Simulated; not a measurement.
**An input for Cd2SnO4**

System: Cd2SnO4, the coordinates of a database entry, unrelaxed (space group Pbam); the cell holds 14 atoms. Forces or pressure are large there, so the entry is far from the computed equilibrium and may be faulty or of a sample under other conditions. Source: COD entry 1522049, which need not be the ambient phase.

Theory: development build ahead of 0.2.0, DFT, PBE, PAW, plane waves, scalar-relativistic.

```yaml
crystal:
  lattice:
    - [5.546, 0.0, 0.0]
    - [0.0, 9.888, 0.0]
    - [0.0, 0.0, 3.193]
  atoms:
    - { symbol: O, position: [0.37, 0.31, 0.0] }
    - { symbol: O, position: [0.63, 0.69, 0.0] }
    - { symbol: O, position: [0.87, 0.19, 0.0] }
    - { symbol: O, position: [0.13, 0.81, 0.0] }
    - { symbol: Cd, position: [0.058, 0.32, 0.5] }
    - { symbol: Cd, position: [0.942, 0.68, 0.5] }
    - { symbol: Cd, position: [0.558, 0.18, 0.5] }
    - { symbol: Cd, position: [0.442, 0.82, 0.5] }
    - { symbol: Sn, position: [0.0, 0.0, 0.0] }
    - { symbol: Sn, position: [0.5, 0.5, 0.0] }
    - { symbol: O, position: [0.21, 0.05, 0.5] }
    - { symbol: O, position: [0.79, 0.95, 0.5] }
    - { symbol: O, position: [0.71, 0.45, 0.5] }
    - { symbol: O, position: [0.29, 0.55, 0.5] }
hamiltonian:
  xc: pbe
  pseudopotentials: { kind: paw }
basis:
  ecutwfc: 420
kpoints:
  mp_grid: { grid: [4, 2, 6] }
scf:
  occupations: { method: fermi_dirac, width: 0.05 }
  lower_state_search: "off"
  algorithm: density_mixing
  max_iter: 100
  mixing: { algorithm: anderson, ndim: 8, beta: 2.0 }
output:
  forces: true
  stress: true
```

Gaps of semilocal functionals run low against measured ones.

Command:
```sh
dft run input.yaml --threads 2 --pin off --max-ram 5120MiB --backend cpu --events-out ev --progress --plain --runs-dir out
```

Machine: 2 threads of Intel(R) Xeon(R) Platinum 8488C (Sapphire Rapids) (shared host).

**Question.** Does the program run this input?

**Answer.** No, it refuses it: invalid value for `scf.mixing.beta`: must be finite and in (0, 1]; got 2

**Question.** What has to change?

**Answer.** The setting at fault is “Anderson, β 2.0, history 8”: with the default settings (MSR1 mixing, preconditioner Resta) the same cell converges in 7 iterations, with a gap of 0.71 eV on the k-mesh. Changes that cure it: β lowered to 0.5 (7 iterations).
